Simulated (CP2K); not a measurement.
Crystal: CdSnAs2.

```
Sn Cd As
1.0
     7.42574    0.00000    0.00000
     2.33878    7.04782    0.00000
    -4.88226   -3.52391    4.34594
Sn Cd As
2 2 4
Cartesian
  4.8823 3.5239 0.0000
  1.1694 3.5239 2.1730
  3.7129 0.0000 2.1730
  0.0000 0.0000 0.0000
  7.3628 2.6593 0.0202
  -1.2088 -0.8973 2.1931
  -0.0394 2.6266 4.3258
  3.6499 2.6593 2.1528
```

The cell is a database's computed one.

Base run:

```yaml
Program: CP2K 2026.2
Functional: SCAN
Potentials_or_basis: POTENTIAL_UZH Sn GTH-SCAN-q4, Cd GTH-SCAN-q12, As GTH-SCAN-q5; TZVP-MOLOPT-SCAN-GTH basis
Density_cutoff: 9184 eV
k_mesh: 6 × 6 × 6
Occupations: fermi-dirac, width 0.05 eV
Spin: no spin polarisation
```

Its results: pressure -1.9 GPa; largest force 0.371 eV/Å.

The run is repeated on the same cell with these changes: functional from SCAN to TASK; occupations from fermi-dirac, width 0.05 eV to fermi-dirac, width 0.01 eV. What comes out?

Pressure -1.1 GPa; largest force 0.292 eV/Å.

Caveats: the basis of atomic orbitals isn't converged, which shifts pressures, moduli and gaps; the potentials were made for another functional, which shifts forces and pressure (some runs).

Wall-clock times with 8 atoms in the input: TASK band structure, 86 s; SCAN band structure, 4.1 min. They ran on 3 MPI ranks of Arm Neoverse V1. Launch command: `OMP_NUM_THREADS=1 mpirun -n 3 cp2k.psmp -i cdsnas2_bands.inp -o cdsnas2_bands.out`. Each time covers all that its run computed. The hosts were shared with other jobs.
